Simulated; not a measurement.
Runs of the program on Se. It takes space group P3_121 (No. 152, trigonal). The conventional cell has a = 4.366 Å, b = 4.366 Å, c = 4.954 Å, α = 90.00°, β = 90.00°, γ = 120.00°. Se (site symmetry 2) has 2 Se at 2.37 Å as nearest neighbours.

| task | level | spin | cell | k mesh | cutoff (eV) | smearing | points for each segment of the path | atoms under strain | mesh quality | gap on the mesh (eV) | pressure (GPa) | relaxed volume (Å³/atom) | largest force (eV/Å) |
| --- | --- | --- | --- | --- | --- | --- | --- | --- | --- | --- | --- | --- | --- |
| relaxation of cell and atoms | revPBE+D4 | off | relaxed | 7 × 7 × 6 | 420 | fermi-dirac 0.05 eV | - | - | not flagged | 0.89 | 0.0 | 23.34 | - |
| single point | PBE | off | as given | 7 × 7 × 6 | 420 | gaussian 0.015 eV | - | - | not flagged | 1.21 | 2.8 | - | 0.40 |
| band structure | r2SCAN | SOC, no magnetisation | as given | 5 × 5 × 5 | 500 | fermi-dirac 0.05 eV | 14 | - | not flagged | 1.44 | (c) | - | (b) |
| single point | PBE | off | as given | 7 × 7 × 6 | 420 | gaussian 0.011 eV | - | - | not flagged | 1.21 | 2.8 | - | 0.40 |
| single point | PBE | off | as given | 7 × 7 × 6 | 420 | gaussian 0.029 eV | - | - | not flagged | 1.21 | 2.8 | - | 0.40 |
| relaxation of cell and atoms | RPBE+D4 | off | relaxed | 7 × 7 × 6 | 420 | fermi-dirac 0.05 eV | - | - | not flagged | 0.87 | 0.0 | 22.89 | - |
| band structure | HSE06 | off | as given | 4 × 4 × 3 | 420 | fermi-dirac 0.05 eV | 4 | - | coarse | - | 0.7 | - | 0.17 |
| band structure | PBE | SOC, no magnetisation | as given | 5 × 5 × 5 | 420 | fermi-dirac 0.05 eV | 14 | - | not flagged | (a) | 2.9 | - | 0.41 |
| single point | PBE | off | as given | 7 × 7 × 6 | 420 | gaussian 0.014 eV | - | - | not flagged | 1.21 | 2.8 | - | 0.40 |
| relaxation of cell and atoms | PBE | off | relaxed | 7 × 7 × 6 | 420 | fermi-dirac 0.05 eV | - | - | not flagged | 1.20 | 0.0 | 29.77 | - |
| elastic constants | LDA | off | as given | 5 × 5 × 5 | 420 | fixed | - | relaxed | not flagged | 1.06 | -2.1 | - | - |
| single point | PBE | off | as given | 7 × 7 × 6 | 420 | gaussian 0.03 eV | - | - | not flagged | 1.21 | 2.8 | - | 0.40 |

Alike in all rows: potentials or basis built-in PAW.

Task: Estimate the missing entries.

Result: (a) 1.18; (b) 0.07; (c) 1.4.

Caveats: some runs use coarse meshes; odd divisions of the mesh miss points on the zone boundary, where band edges often lie, so the gap on the mesh can be too wide (some runs); the PAW data sets come from PBE, with cores solved anew for the run's functional, which leaves a small shift of forces and pressure (some runs); the plane-wave basis is chosen anew once the cell has moved, so the energies of steps on either side of that aren't comparable (some runs); the k mesh misses the band edges, so the gap on the mesh is wider than the one along the path (some runs); the volume moved by -14 % from the deposited cell, more than functionals usually miss (some runs); the volume moved by over 15 % (some runs); the volume moved by -16 % from the deposited cell, more than functionals usually miss (some runs).

A k mesh can miss the band edges, and rows without SOC leave out spin-orbit coupling on Se.

Time and hardware: 12 timed runs behind this (inputs of 3 atoms) took 6.3 s to 6.9 min of wall time each (median 71 s), on 2 threads of Intel Xeon at 2.5 GHz (Skylake/Cascade Lake). Among them: PBE single point (5 runs), 6.3 to 9.7 s each; RPBE+D4 cell relaxation, 67 s; revPBE+D4 cell relaxation, 88 s; PBE band structure with spin-orbit coupling, 1.8 min; r2SCAN band structure with spin-orbit coupling, 2.5 min; HSE06 band structure, 6.9 min. Launch command: `dft run input.yaml --threads 2 --pin off --max-ram 5632MiB --backend cpu --events-out ev --progress --plain --runs-dir out`. This isn't a like-for-like benchmark. The hosts were shared, so the times are rough. The program was a development build.
